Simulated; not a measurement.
**ZnNi: levels along high-symmetry lines**

```xyz
2
Lattice="2.6966 0.0000 0.0000 0.0000 2.6966 0.0000 0.0000 0.0000 3.1820" Properties=species:S:1:pos:R:3 pbc="T T T"
Zn    1.3483    1.3483    1.5910
Ni    0.0000    0.0000    0.0000
```

Atoms are numbered in the order listed.

Structure from Materials Project entry mp-429 (possibly hypothetical), not relaxed further.

Spin polarisation is left out, and whether a magnetic state lies lower isn't shown here.

Computed with an electronic-structure code, DFT, r2SCAN, all-electron LAPW, scalar-relativistic.

Settings: a Γ-centred 12×12×10 k mesh, Fermi–Dirac smearing of 0.03 eV, basis error target 1 meV/atom, no spin polarisation.

Points in fractions of the reciprocal vectors of this cell: Γ (0, 0, 0), X (0, 0.5, 0), M (0.5, 0.5, 0), Z (0, 0, 0.5), R (0, 0.5, 0.5), A (0.5, 0.5, 0.5). The path joins them by straight lines in the order Γ–X–M–Γ–Z–R–A–Z–X; legs that retrace an earlier one aren't tabulated. Energies are in eV from the Fermi level.

Q: Metal or insulator at this level of theory?

A: No gap opens: metallic or semimetallic.

Q: Tabulate bands 15 to 21, counted from the lowest band of the run, along the path.

A: 
```tsv
k (1/Å)	point	band 15	band 16	band 17	band 18	band 19	band 20	band 21
0.00	Γ	-2.50	-2.34	-1.03	-1.03	-0.86	3.87	10.09
0.17		-2.49	-2.33	-1.14	-1.04	-0.91	4.11	8.93
0.33		-2.46	-2.29	-1.40	-1.05	-1.03	4.76	6.81
0.50		-2.45	-2.25	-1.71	-1.19	-1.06	4.64	5.73
0.67		-2.48	-2.29	-2.00	-1.36	-1.08	2.71	6.93
0.83		-2.75	-2.40	-2.23	-1.51	-1.10	1.29	8.31
1.00		-3.57	-2.42	-2.38	-1.61	-1.11	0.56	9.85
1.17	X	-4.28	-2.43	-2.42	-1.64	-1.11	0.37	11.43
1.33		-4.27	-2.37	-2.37	-1.61	-1.13	0.37	11.50
1.50		-4.25	-2.23	-2.21	-1.52	-1.19	0.37	11.71
1.66		-4.18	-2.03	-1.97	-1.38	-1.27	0.36	10.11
1.83		-3.53	-1.82	-1.69	-1.35	-1.19	0.33	8.16
2.00		-2.63	-1.64	-1.42	-1.42	-0.98	0.23	6.52
2.16		-1.88	-1.52	-1.46	-1.08	-0.77	0.00	5.38
2.33	M	-1.63	-1.48	-1.48	-0.68	-0.68	-0.32	4.96
2.57		-2.08	-1.55	-1.46	-1.14	-1.08	0.41	5.23
2.80		-2.45	-1.70	-1.58	-1.41	-1.38	1.61	5.48
3.04		-2.29	-1.91	-1.82	-1.58	-1.33	3.11	5.95
3.27		-2.19	-2.17	-1.78	-1.51	-1.23	4.89	6.74
3.51		-2.36	-2.26	-1.55	-1.20	-1.13	5.52	6.88
3.74		-2.47	-2.32	-1.21	-1.06	-0.95	4.33	8.91
3.98	Γ	-2.50	-2.34	-1.03	-1.03	-0.86	3.87	10.09
4.12		-2.51	-2.37	-1.06	-1.06	-0.86	3.29	10.22
4.26		-2.53	-2.48	-1.14	-1.14	-0.87	2.06	10.60
4.40		-2.74	-2.56	-1.24	-1.24	-0.88	0.79	11.22
4.54		-3.30	-2.60	-1.35	-1.35	-0.89	-0.17	12.03
4.68		-4.20	-2.63	-1.45	-1.45	-0.90	-0.70	13.02
4.82		-5.23	-2.65	-1.52	-1.52	-0.92	-0.91	14.12
4.96	Z	-5.98	-2.66	-1.54	-1.54	-0.98	-0.91	14.95
5.13		-5.97	-2.62	-1.54	-1.52	-0.96	-0.93	13.01
5.30		-5.83	-2.50	-1.54	-1.45	-0.99	-0.92	10.62
5.46		-5.14	-2.33	-1.57	-1.36	-1.07	-0.86	8.39
5.63		-4.32	-2.14	-1.63	-1.26	-1.16	-0.80	6.41
5.80		-3.42	-1.97	-1.77	-1.23	-1.17	-0.75	4.82
5.96		-2.63	-2.01	-1.81	-1.29	-1.11	-0.75	3.75
6.13	R	-2.32	-2.16	-1.69	-1.30	-1.09	-0.78	3.37
6.30		-2.34	-2.24	-2.12	-0.78	-0.78	-0.74	3.39
6.46		-2.63	-2.60	-2.02	-0.77	-0.10	0.10	3.46
6.63		-2.98	-2.90	-1.67	-0.75	0.79	1.08	3.59
6.80		-3.28	-3.11	-1.28	-0.72	1.85	2.20	3.83
6.96		-3.49	-3.27	-0.97	-0.60	3.08	3.43	4.24
7.13		-3.45	-3.37	-0.87	-0.40	4.45	4.72	4.89
7.30	A	-3.40	-3.40	-0.85	-0.31	5.60	5.60	5.80
7.53		-3.58	-3.24	-0.88	-0.49	3.46	3.74	5.97
7.77		-3.43	-2.87	-1.01	-0.93	1.55	1.60	6.53
8.00		-3.52	-2.44	-1.45	-1.23	0.09	0.30	7.48
8.24		-4.27	-2.05	-1.93	-1.30	-0.56	-0.52	8.84
8.47		-5.29	-2.32	-1.77	-1.14	-1.11	-0.78	10.62
8.71		-5.96	-2.57	-1.60	-1.43	-0.99	-0.91	12.79
8.94	Z	-5.98	-2.66	-1.54	-1.54	-0.98	-0.91	14.95
9.16		-5.16	-2.61	-1.53	-1.50	-0.93	-0.88	12.43
9.38		-3.98	-2.49	-1.61	-1.39	-0.98	-0.39	9.22
9.60		-3.07	-2.33	-1.83	-1.31	-1.06	0.82	6.27
9.82		-2.68	-2.21	-2.07	-1.34	-1.09	2.32	4.23
10.03		-2.82	-2.35	-2.15	-1.47	-1.10	1.38	5.89
10.25		-3.57	-2.41	-2.34	-1.59	-1.11	0.56	8.77
10.47	X	-4.28	-2.43	-2.42	-1.64	-1.11	0.37	11.43
```

Time and hardware: the run behind this (2 atoms in its input) took 55 s of wall time on one thread of Arm Neoverse V1. Launch command: `dft run input.yaml --threads 1 --pin off --max-ram 2048MiB --backend cpu --events-out ev --progress --plain --runs-dir out`. The host was shared, and the program was a development build.
